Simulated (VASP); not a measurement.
## SnGe3: equation of state with PBE

Crystal: SnGe3.

```
Sn Ge
1.0
    -2.18200    2.18200    4.44966
     2.18200   -2.18200    4.44966
     2.18200    2.18200   -4.44966
Sn Ge
1 3
Direct
  0.00000 0.00000 0.00000
  0.50000 0.50000 0.00000
  0.25000 0.75000 0.50000
  0.75000 0.25000 0.50000
```

The cell comes from a database or a generator and needn't be the stable form of this composition.

```yaml
Program: VASP 6.6.1
Task: equation of state
Functional: PBE
Potentials_or_basis: VASP PAW PBE potentials, release 64 (Sn_d, Ge_d)
Cutoff: 520 eV
k_mesh: 9 × 9 × 9
Occupations: fermi-dirac, width 0.05 eV
Spin: no spin polarisation
```

* Equilibrium volume: 21.66 Å³/atom
* Bulk modulus at fixed shape and positions: 57 GPa
* Pressure derivative of the bulk modulus: 5.0

Energy against volume, from the lowest point:
| volume (Å³/atom) | energy (meV/atom) |
| --- | --- |
| 19.914 | 29.43 |
| 20.338 | 16.17 |
| 20.762 | 7.15 |
| 21.185 | 1.89 |
| 21.609 | 0.00 |
| 22.033 | 1.08 |
| 22.457 | 4.83 |

All runs of the series together: 24 min on 1 thread of Intel(R) Xeon(R) Platinum 8488C (Sapphire Rapids), with other jobs on the host.

Caveat: the cell was scaled at fixed shape and fractional positions, which overstates the stiffness of a crystal with free parameters, most of all of layers and chains.
